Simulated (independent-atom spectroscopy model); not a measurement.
**Microprobe k-ratios of LiSn₄Ru**

Material: LiSn₄Ru, density 7.893 g/cm³ (from a cell in the Crystallography Open Database). k-ratios are calculated against notional pure-element standards by Monte Carlo with 8000 tracks; absorption is included, secondary fluorescence is not, and H to Be give no line.

Beam 20 keV at normal incidence, take-off angle 52.5°.

| line | mass share (%) | k-ratio | k / mass fraction | escaping fraction | mean depth (nm) |
| --- | --- | --- | --- | --- | --- |
| Sn Lα | 81.5 | 0.758 | 0.93 | 0.82 | 330 |
| Ru Lα | 17.3 | 0.166 | 0.96 | 0.76 | 350 |

Run: 0.93 s of CPU time on 1 thread of Intel(R) Xeon(R) Processor @ 2.60GHz (shared host), peak memory 0.87 GiB. The time includes the standards where they had not yet been cached.
